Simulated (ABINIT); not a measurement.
# MnO (Fm-3m) in ABINIT: a series of runs, part 2 of 2

ABINIT 10.8.3 (patched build).

### 4 Relaxation of cell and atoms, RPBE, collinear spin, ferromagnetic start

run.abi

```
# Pseudopotentials
pp_dirpath "./"
pseudos "Mn.GGA_PBE-dft.xml, O.GGA_PBE-dft.xml"

# Structure
acell 3.1450804348 3.1450804348 3.1450804348 Angstrom
rprim
     0.0000000000     0.7071067812     0.7071067812
     0.7071067812     0.0000000000     0.7071067812
     0.7071067812     0.7071067812     0.0000000000
ntypat 2
znucl 25 8
natom 2
typat 1 2
chkprim 0
chksymtnons 0
tolsym 1.0e-6
xred
            0.0            0.0            0.0
            1/2            1/2            1/2

# Plane-wave basis
ecut 435.382180 eV
pawecutdg 32.0
pawxcdev 0
pawovlp -1
ecutsm 0.5

# k points
kptopt 1
ngkpt 8 8 8
nshiftk 1
shiftk 0.0 0.0 0.0

# Exchange and correlation
ixc 15

# Bands and occupations
nband 16
occopt 3
tsmear 0.05 eV

# Spin
nsppol 2
spinat
     0.0000000000     0.0000000000     4.0000000000
     0.0000000000     0.0000000000     0.0000000000

# SCF cycle
nstep 80
tolvrs 1.0e-10

# Output
iomode 3
prteig 0
prtebands 0
prtwf 0
prtden 0

# Relaxation
ionmov 2
optcell 2
ntime 50
tolmxf 2.0e-5
dilatmx 1.08
```

Potentials or basis: unnamed-code PAW PBE default generated set, frozen core.

Command:

```
abinit run.abi > log 2>&1
```

It converged, with:

```yaml
Free_energy: -3289.8246 eV
Relaxed_volume: 11.53 Å³/atom
Relaxed_cell: a = 3.195 Å, b = 3.195 Å, c = 3.195 Å, α = 60.00°, β = 60.00°, γ = 60.00°
Space_group_after_relaxing_to_0.05_Å: Fm-3m (No. 225)
Energy_gained_by_relaxing: 9.3 meV/atom
Ionic_steps: 5
Pressure_after_relaxing: 0.0 GPa
Band_gap_on_the_k_mesh: none (metal or under the smearing width)
Net_moment: 4.90 μB per cell
Site_moments: Mn +4.58; O +0.22 μB
```

Step by step:
| step | energy change (eV) | largest force (eV/Å) | pressure (GPa) | volume (Å³) |
| --- | --- | --- | --- | --- |
| 1 | 0.0000 | 0.0000 | 5.96 | 22.00 |
| 2 | -0.0119 | 0.0000 | 3.50 | 22.40 |
| 3 | -0.0186 | 0.0000 | 0.23 | 23.01 |
| 4 | -0.0187 | 0.0000 | 0.03 | 23.05 |
| 5 | -0.0187 | 0.0000 | 0.00 | 23.06 |

Final structure:
```cif
data_structure
_symmetry_space_group_name_H-M 'P 1'
_symmetry_Int_Tables_number 1
_cell_length_a 3.1950
_cell_length_b 3.1950
_cell_length_c 3.1950
_cell_angle_alpha 60.000
_cell_angle_beta 60.000
_cell_angle_gamma 60.000
_cell_volume 23.06
loop_
_atom_site_label
_atom_site_type_symbol
_atom_site_fract_x
_atom_site_fract_y
_atom_site_fract_z
_atom_site_occupancy
Mn1 Mn 0.00000 0.00000 0.00000 1
O1 O 0.50000 0.50000 0.50000 1
```

Caveat: the PAW data sets were made with another functional, which shifts forces and pressure a little; a cell with one magnetic atom can't hold antiferromagnetic order, which such compounds often take; semilocal functionals often make such compounds metallic where correlation or magnetic order opens a gap, which also shifts bond lengths; the atomic spheres overlap. With open d or f shells a metallic result of RPBE can be an artefact of self-interaction; +U or a hybrid may open a gap.

### 5 Relaxation of cell and atoms, PBEsol, collinear spin, ferromagnetic start

run.abi

```
# Pseudopotentials
pp_dirpath "./"
pseudos "Mn.upf, O.upf"

# Structure
acell 3*1.0 Angstrom
rprim
     0.0000000000     2.2239077028     2.2239077028
     2.2239077028     0.0000000000     2.2239077028
     2.2239077028     2.2239077028     0.0000000000
ntypat 2
znucl 25 8
natom 2
typat 1 2
chkprim 0
chksymtnons 0
tolsym 1.0e-6
xred
            0.0            0.0            0.0
            1/2            1/2            1/2

# Plane-wave basis
ecut 48.0
ecutsm 0.5

# k points
kptopt 1
ngkpt 8 8 8
nshiftk 1
shiftk 0.0 0.0 0.0

# Exchange and correlation
ixc -116133

# Bands and occupations
nband 16
occopt 3
tsmear 0.05 eV

# Spin
nsppol 2
spinat
     0.0000000000     0.0000000000     4.0000000000
     0.0000000000     0.0000000000     0.0000000000

# SCF cycle
nstep 80
tolvrs 1.0e-12

# Output
iomode 3
prteig 0
prtebands 0
prtwf 0
prtden 0

# Relaxation
ionmov 2
optcell 2
ntime 50
tolmxf 2.0e-5
dilatmx 1.08
```

Potentials or basis: PseudoDojo NC SR PBEsol v0.4.1 standard.

Command:

```
mpirun --bind-to none -np 4 abinit run.abi > log 2>&1
```

Hardware: 4 MPI ranks of AMD EPYC 7R43 (Zen 3), shared host.

It converged, with:

| Quantity | Value |
| --- | --- |
| Free energy | -3409.0065 eV |
| Relaxed volume | 10.31 Å³/atom |
| Relaxed cell | a = 3.078 Å, b = 3.078 Å, c = 3.078 Å, α = 60.00°, β = 60.00°, γ = 60.00° |
| Space group after relaxing (to 0.05 Å) | Fm-3m (No. 225) |
| Energy gained by relaxing | 16.1 meV/atom |
| Ionic steps | 6 |
| Pressure after relaxing | 0.0 GPa |
| Band gap on the k mesh | none (metal or under the smearing width) |
| Net moment | 4.62 μB per cell |
| Site moments | Mn +4.03; O +0.24 μB |

The path:
```csv
step,energy change (eV),largest force (eV/Å),pressure (GPa),volume (Å³)
1,0.0000,0.0000,-6.67,22.00
2,-0.0160,0.0000,-4.91,21.55
3,-0.0312,0.0000,1.60,20.43
4,-0.0320,0.0000,-0.55,20.69
5,-0.0322,0.0000,-0.03,20.62
6,-0.0322,0.0000,0.00,20.62
```

Final structure:
```yaml
crystal:
  lattice:
    - [0.00000, 2.17651, 2.17651]
    - [2.17651, 0.00000, 2.17651]
    - [2.17651, 2.17651, 0.00000]
  atoms:
    - { symbol: Mn, position: [0.00000, 0.00000, 0.00000] }
    - { symbol: O, position: [0.50000, 0.50000, 0.50000] }
```

Caveat: a cell with one magnetic atom can't hold antiferromagnetic order, which such compounds often take; semilocal functionals often make such compounds metallic where correlation or magnetic order opens a gap, which also shifts bond lengths. With open d or f shells a metallic result of PBEsol can be an artefact of self-interaction; +U or a hybrid may open a gap.

### 6 Single point, PBEsol, collinear spin, ferromagnetic start (cell relaxed)

run.abi

```
# Pseudopotentials
pp_dirpath "./"
pseudos "Mn.upf, O.upf"

# Structure
acell 3*1.0
rprim
     0.0000000000     4.1130127964     4.1130127964
     4.1130127964     0.0000000000     4.1130127964
     4.1130127964     4.1130127964     0.0000000000
ntypat 2
znucl 25 8
natom 2
typat 1 2
xcart
     0.0000000000     0.0000000000     0.0000000000
     4.1130127964     4.1130127964     4.1130127964
chkprim 0
chksymtnons 0
tolsym 1.0e-6

# Plane-wave basis
ecut 1306.146540 eV

# k points
kptopt 1
ngkpt 8 8 8
nshiftk 1
shiftk 0.0 0.0 0.0

# Exchange and correlation
ixc -116133

# Bands and occupations
nband 16
occopt 3
tsmear 0.00183747

# Spin
nsppol 2
spinat
     0.0000000000     0.0000000000     4.0000000000
     0.0000000000     0.0000000000     0.0000000000

# SCF cycle
nstep 100
tolvrs 1.0e-10

# Output
iomode 3
prtwf 0
prtden 0
prteig 0
prtebands 0
```

Potentials or basis: PseudoDojo NC SR PBEsol v0.4.1 standard.

Command:

```
mpirun --bind-to none -np 4 abinit run.abi > log 2>&1
```

run.abo:

```text
.Version 10.8.3 of ABINIT
 Symmetries : space group Fm -3 m (#225); Bravais cF (face-center cubic)
================================================================================
 Values of the parameters that define the memory need of the present run
     intxc =       0    ionmov =       0      iscf =       7    lmnmax =       6
     lnmax =       6     mgfft =      40  mpssoang =       3    mqgrid =    3001
     natom =       2  nloc_mem =       1    nspden =       2   nspinor =       1
    nsppol =       2      nsym =      48    n1xccc =    2501    ntypat =       2
    occopt =       3   xclevel =       2
       mpw =        2227          nfft =       64000          nkpt =          29
================================================================================
================================================================================

--------------------------------------------------------------------------------
------------- Echo of variables that govern the present computation ------------
--------------------------------------------------------------------------------
 -outvars: echo values of preprocessed input variables --------
            acell      1.0000000000E+00  1.0000000000E+00  1.0000000000E+00 Bohr
              amu      5.49380500E+01  1.59994000E+01
          chkprim           0
      chksymtnons           0
             ecut      4.80000000E+01 Hartree
              ixc     -116133
         kptrlatt        8    0    0      0    8    0      0    0    8
          kptrlen      4.65334278E+01
            natom           2
            nband          16
            ngfft          40      40      40
             nkpt          29
           nspden           2
           nsppol           2
            nstep         100
             nsym          48
           ntypat           2
           occopt           3
           prtden           0
        prtebands           0
           prteig           0
            prtwf           0
            rprim      0.0000000000E+00  4.1130127964E+00  4.1130127964E+00
                       4.1130127964E+00  0.0000000000E+00  4.1130127964E+00
                       4.1130127964E+00  4.1130127964E+00  0.0000000000E+00
          spgroup         225
           spinat      0.0000000000E+00  0.0000000000E+00  4.0000000000E+00
                       0.0000000000E+00  0.0000000000E+00  0.0000000000E+00
           tolsym      1.00000000E-06
           tolvrs      1.00000000E-10
           tsmear      1.83747000E-03 Hartree
            typat      1  2
           xangst      0.0000000000E+00  0.0000000000E+00  0.0000000000E+00
                       2.1765126385E+00  2.1765126385E+00  2.1765126385E+00
            xcart      0.0000000000E+00  0.0000000000E+00  0.0000000000E+00
                       4.1130127964E+00  4.1130127964E+00  4.1130127964E+00
             xred      0.0000000000E+00  0.0000000000E+00  0.0000000000E+00
                       5.0000000000E-01  5.0000000000E-01  5.0000000000E-01
            znucl       25.00000    8.00000

================================================================================

 chkinp: Checking input parameters for consistency.

================================================================================
== DATASET  1 ==================================================================

--- !DatasetInfo
iteration_state: {dtset: 1, }
dimensions: {natom: 2, nkpt: 29, mband: 16, nsppol: 2, nspinor: 1, nspden: 2, mpw: 2227, }
cutoff_energies: {ecut:  48.0, pawecutdg:  -1.0, }
electrons: {nelect:   2.10000000E+01, charge:   0.00000000E+00, occopt:   3.00000000E+00, tsmear:   1.83747000E-03, }
meta: {optdriver: 0, ionmov: 0, optcell: 0, iscf: 7, paral_kgb: 0, }
...
[... 89 lines left out ...]
 Radius=ratsph(iatom), smearing ratsm=  0.0000. Diff(up-dn)=approximate z local magnetic moment.
    Atom    Radius    up_density   dn_density  Total(up+dn)  Diff(up-dn)
    1 Mn   2.00000     8.446128     4.412744     12.858872     4.033385
    2  O   2.00000     3.229447     2.988389      6.217836     0.241058
 ------------------------------------------------------------------------------------------------------------
  Sum:                11.675576     7.401133     19.076708     4.274443
 Total magnetization (from the atomic spheres):                4.274443
 Total magnetization (exact up - dn):                          4.619939

================================================================================

 ----iterations are completed or convergence reached----

 Mean square residual over all n,k,spin=   14.895E-10; max=  13.240E-07
 reduced coordinates (array xred) for    2 atoms
       0.000000000000      0.000000000000      0.000000000000
       0.500000000000      0.500000000000      0.500000000000
 rms dE/dt=  0.0000E+00; max dE/dt=  0.0000E+00; dE/dt below (all hartree)
    1       0.000000000000      0.000000000000      0.000000000000
    2       0.000000000000      0.000000000000      0.000000000000

 cartesian coordinates (angstrom) at end:
    1      0.00000000000000     0.00000000000000     0.00000000000000
    2      2.17651263853073     2.17651263853073     2.17651263853073

 cartesian forces (hartree/bohr) at end:
    1     -0.00000000000000    -0.00000000000000    -0.00000000000000
    2     -0.00000000000000    -0.00000000000000    -0.00000000000000
 frms,max,avg= 0.0000000E+00 0.0000000E+00   0.000E+00  0.000E+00  0.000E+00 h/b

 cartesian forces (eV/Angstrom) at end:
    1     -0.00000000000000    -0.00000000000000    -0.00000000000000
    2     -0.00000000000000    -0.00000000000000    -0.00000000000000
 frms,max,avg= 0.0000000E+00 0.0000000E+00   0.000E+00  0.000E+00  0.000E+00 e/A
 length scales=  1.000000000000  1.000000000000  1.000000000000 bohr
              =  0.529177210544  0.529177210544  0.529177210544 angstroms
 Fermi (or HOMO) energy (hartree) =   0.36890   Average Vxc (hartree)=  -0.46578
 Magnetization (Bohr magneton)=  4.61993910E+00
 Total spin up =  1.28099696E+01   Total spin down =  8.19003045E+00
 Eigenvalues (hartree) for nkpt=  29  k points, SPIN UP:
 kpt#   1, nband= 16, wtk=  0.00195, kpt=  0.0000  0.0000  0.0000 (reduced coord)
  -2.61155   -1.47224   -1.47224   -1.47224   -0.39330    0.21865    0.21865    0.21865
   0.24704    0.24704    0.24704    0.26820    0.26820    0.35942    0.88321    0.97945
      occupation numbers for kpt#   1
   1.00000    1.00000    1.00000    1.00000    1.00000    1.00000    1.00000    1.00000
   1.00000    1.00000    1.00000    1.00000    1.00000    0.99428    0.00000    0.00000
 prteigrs : prtvol=0 or 1, do not print more k-points.

 Eigenvalues (hartree) for nkpt=  29  k points, SPIN DOWN:
 kpt#   1, nband= 16, wtk=  0.00195, kpt=  0.0000  0.0000  0.0000 (reduced coord)
  -2.45668   -1.30864   -1.30864   -1.30864   -0.37607    0.23443    0.23443    0.23443
   0.39064    0.39064    0.39064    0.40281    0.41711    0.41711    0.90742    1.03632
      occupation numbers for kpt#   1
   1.00000    1.00000    1.00000    1.00000    1.00000    1.00000    1.00000    1.00000
   0.00001    0.00001    0.00001    0.00000    0.00000    0.00000    0.00000    0.00000
 prteigrs : prtvol=0 or 1, do not print more k-points.

--- !EnergyTerms
iteration_state     : {dtset: 1, }
comment             : Components of total free energy in Hartree
kinetic             :  5.98286054535559E+01
hartree             :  3.07554192646773E+01
xc                  : -2.23740217880662E+01
Ewald energy        : -8.46581927629376E+01
psp_core            :  3.38857379042969E+00
local_psp           : -1.01992899991085E+02
non_local_psp       : -1.02258186838210E+01
internal            : -1.25278334717247E+02
'-kT*entropy'       : -3.43415029028030E-04
total_energy        : -1.25278678132276E+02
total_energy_eV     : -3.40900649904330E+03
band_energy         : -1.17687269779870E+01
...

 Cartesian components of stress tensor (hartree/bohr^3)
  sigma(1 1)=  8.90271464E-07  sigma(3 2)=  0.00000000E+00
  sigma(2 2)=  8.90271464E-07  sigma(3 1)=  0.00000000E+00
  sigma(3 3)=  8.90271464E-07  sigma(2 1)=  0.00000000E+00

-Cartesian components of stress tensor (GPa)         [Pressure= -2.6193E-02 GPa]
- sigma(1 1)=  2.61926908E-02  sigma(3 2)=  0.00000000E+00
- sigma(2 2)=  2.61926908E-02  sigma(3 1)=  0.00000000E+00
- sigma(3 3)=  2.61926908E-02  sigma(2 1)=  0.00000000E+00

== END DATASET(S) ==============================================================
================================================================================

 -outvars: echo values of variables after computation  --------
            acell      1.0000000000E+00  1.0000000000E+00  1.0000000000E+00 Bohr
           etotal     -1.2527867813E+02
            fcart     -0.0000000000E+00 -0.0000000000E+00 -0.0000000000E+00
                      -0.0000000000E+00 -0.0000000000E+00 -0.0000000000E+00
            rprim      0.0000000000E+00  4.1130127964E+00  4.1130127964E+00
                       4.1130127964E+00  0.0000000000E+00  4.1130127964E+00
                       4.1130127964E+00  4.1130127964E+00  0.0000000000E+00
           strten      8.9027146428E-07  8.9027146427E-07  8.9027146426E-07
                       0.0000000000E+00  0.0000000000E+00  0.0000000000E+00
           xangst      0.0000000000E+00  0.0000000000E+00  0.0000000000E+00
                       2.1765126385E+00  2.1765126385E+00  2.1765126385E+00
             xred      0.0000000000E+00  0.0000000000E+00  0.0000000000E+00
                       5.0000000000E-01  5.0000000000E-01  5.0000000000E-01
 Calculation completed.
```

What came out:

* Free energy: -3409.0065 eV
* Pressure: 0.0 GPa
* Band gap on the k mesh: none (metal or under the smearing width)
* Net moment: 4.62 μB per cell
* Site moments: Mn +4.03; O +0.24 μB
* Valence electrons inside the program's atomic spheres: Mn 12.86; O 6.22

Caveat: a cell with one magnetic atom can't hold antiferromagnetic order, which such compounds often take; semilocal functionals often make such compounds metallic where correlation or magnetic order opens a gap, which also shifts bond lengths.

### 7 Summary

| task | level | potentials or basis | cell | cutoff (eV) | cell freedom (optcell) | optimiser (ionmov) | cutoff smearing ecutsm (Ha) | force stop (Ha/bohr) | fine-grid cutoff | gap on the mesh (eV) | pressure (GPa) | moment (μB) | relaxed volume (Å³/atom) |
| --- | --- | --- | --- | --- | --- | --- | --- | --- | --- | --- | --- | --- | --- |
| relaxation of cell and atoms | LDA | PseudoDojo NC SR LDA v0.4.1 standard | relaxed | 1306 | 2 | 2 | 0.5 | 2e-05 | - | none | 0.0 | 3.99 | 9.31 |
| single point | LDA | PseudoDojo NC SR LDA v0.4.1 standard | cell relaxed | 1306 | - | - | - | - | - | none | 0.0 | 3.99 | - |
| relaxation of cell and atoms | RPBE | unnamed-code PAW PBE default generated set, frozen core | relaxed | 435 | 2 | 2 | 0.5 | 2e-05 | 870.764 eV | none | 0.0 | 4.90 | 11.53 |
| relaxation of cell and atoms | PBEsol | PseudoDojo NC SR PBEsol v0.4.1 standard | relaxed | 1306 | 2 | 2 | 0.5 | 2e-05 | - | none | 0.0 | 4.62 | 10.31 |
| single point | PBEsol | PseudoDojo NC SR PBEsol v0.4.1 standard | cell relaxed | 1306 | - | - | - | - | - | none | 0.0 | 4.62 | - |

Alike in all rows: spin collinear, ferromagnetic start; k mesh 8 × 8 × 8; smearing fermi-dirac 0.05 eV.

Caveats: a cell with one magnetic atom can't hold antiferromagnetic order, which such compounds often take; semilocal functionals often make such compounds metallic where correlation or magnetic order opens a gap, which also shifts bond lengths; the volume moved by over 15 % (some runs); the PAW data sets were made with another functional, which shifts forces and pressure a little (some runs); the atomic spheres overlap (some runs).

Total energies depend on the potentials used, so only differences within one code and one set of settings carry meaning.
